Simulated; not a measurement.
**Settings and field gradients in SiO₂**

Cell: an entry of the Crystallography Open Database (COD; perhaps a calculated or model structure), atoms as given.

Space group I2_12_12_1 (No. 24); a = 4.1154, b = 4.4201, c = 15.5724 Å.

| site | Wyckoff | site symmetry | x | y | z |
| --- | --- | --- | --- | --- | --- |
| Si1 | 4c | ..2 | 0.0000 | 0.2500 | 0.3113 |
| Si3 | 4c | ..2 | 0.5000 | 0.7500 | 0.0617 |
| O5 | 8d | 1 | 0.7382 | 0.5694 | 0.1271 |
| O9 | 4a | 2.. | 0.8224 | 0.0000 | 0.2500 |
| O11 | 4b | .2. | 0.7500 | 0.0531 | 0.5000 |

One atom of each set is listed; the run and its k-mesh use a cell of 12 atoms with edges of 8.35, 8.35, 8.35 Å.

Reference run. Method: Kohn–Sham DFT, PBE, plane waves and PAW, scalar-relativistic, 420 eV cutoff, Γ-centred 7×7×7 k-points, Fermi–Dirac smearing 0.02 eV.

It gives V_zz (10²¹ V/m²) O11 9.02 (η 0.88), Si3 4.63 (η 0.07), among others. Each of these runs changes the input as listed (caps on SCF iterations aside):

A. scf.n_extra_bands: not typed → 2
B. hamiltonian.hubbard: not typed → {sites: [{species: O, l: f, u_eff: 4.0}]}

Problem. Which of these changes matter for the gradients?

Solution. 

```json
{"run": "A", "O11 V_zz (η)": "9.02 (0.88)", "Si3 V_zz (η)": "4.63 (0.07)", "largest change of a gradient tensor, all atoms": "0.00", "note": "converged"}
{"run": "B", "O11 V_zz (η)": "–", "Si3 V_zz (η)": "–", "largest change of a gradient tensor, all atoms": "–", "note": "refused: inconsistent input (hamiltonian.hubbard.sites[].l"}
```

Run A, the only one that finished, moves no gradient tensor by more than 0.01. Run B holds a U on a shell that isn't there.

On the reference run: At this cell the principal stresses reach 6 GPa in size with PBE, which can matter for small gradients. The largest force is 0.6 eV/Å, so the atoms aren't at the calculated equilibrium and relaxing them would move these values.
